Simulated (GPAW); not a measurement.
Set up this calculation in GPAW 26.7.0, as an ASE script.

```
Task                : single point
Functional          : PBE
Potentials or basis : GPAW PAW data sets (gpaw-data 1.2.1)
Cutoff              : 800 eV
Basis               : pw
k mesh              : 9 × 9 × 9
Occupations         : fermi-dirac, width 0.05 eV
Spin                : no spin polarisation
Maxiter             : 150
```

The structure of BW lies in BW.xyz:

```xyz
4
Lattice="1.5809060600 -4.2411156800 0.0000000000 1.5809060600 4.2411156800 0.0000000000 0.0000000000 0.0000000000 3.0951265000" Properties=species:S:1:pos:R:3 pbc="T T T"
W      1.5908373119      2.9973152023      0.7898112851
W      1.5535200243     -3.0682393798      2.3082648704
B      1.5790516572      0.4826601700      0.7684549123
B      1.5358186192     -0.4699156173      2.2856673518
```

The cell comes from a database or a generator and needn't be the stable form of this composition.

The cell isn't the ideal one: atoms moved at random, drawn with an rms of 0.05 Å.

The input as run:

run.py

```python
from ase.dft.bandgap import bandgap
from ase.io import read, write
from ase.units import GPa
from gpaw import GPAW, PW

atoms = read('BW.xyz')

calc = GPAW(mode=PW(800),
            xc='PBE',
            kpts={'size': (9, 9, 9), 'gamma': True},
            occupations={'name': 'fermi-dirac', 'width': 0.05},
            nbands=33,
            convergence={'density': 1e-05, 'energy': 1e-05},
            maxiter=150,
            txt='gpaw.txt')
atoms.calc = calc
energy = atoms.get_potential_energy()
forces = atoms.get_forces()
stress = atoms.get_stress()
calc.write('gs.gpw')
write('result.traj', atoms)
print(f'Energy: {energy:.6f} eV')
print('Forces (eV/A):')
print(forces.round(4))
print('Stress (GPa):', (stress / GPa).round(3))
print('Fermi level:', round(calc.get_fermi_level(), 4), 'eV')
print(f'Gap: {bandgap(calc)[0]:.4f} eV, direct: {bandgap(calc, direct=True)[0]:.4f} eV')
```

Potentials or basis: GPAW PAW data sets (gpaw-data 1.2.1), pw.

Run with:

```sh
$ OMP_NUM_THREADS=1 python run.py
```

It gave:

```yaml
Pressure: 5.4 GPa
Largest_force: 1.267 eV/Å
Band_gap_on_the_k_mesh: none (metal or under the smearing width)
```

It took 7.1 min on 1 thread of Intel(R) Xeon(R) Platinum 8488C (Sapphire Rapids) (shared host), peak memory 0.76 GiB.
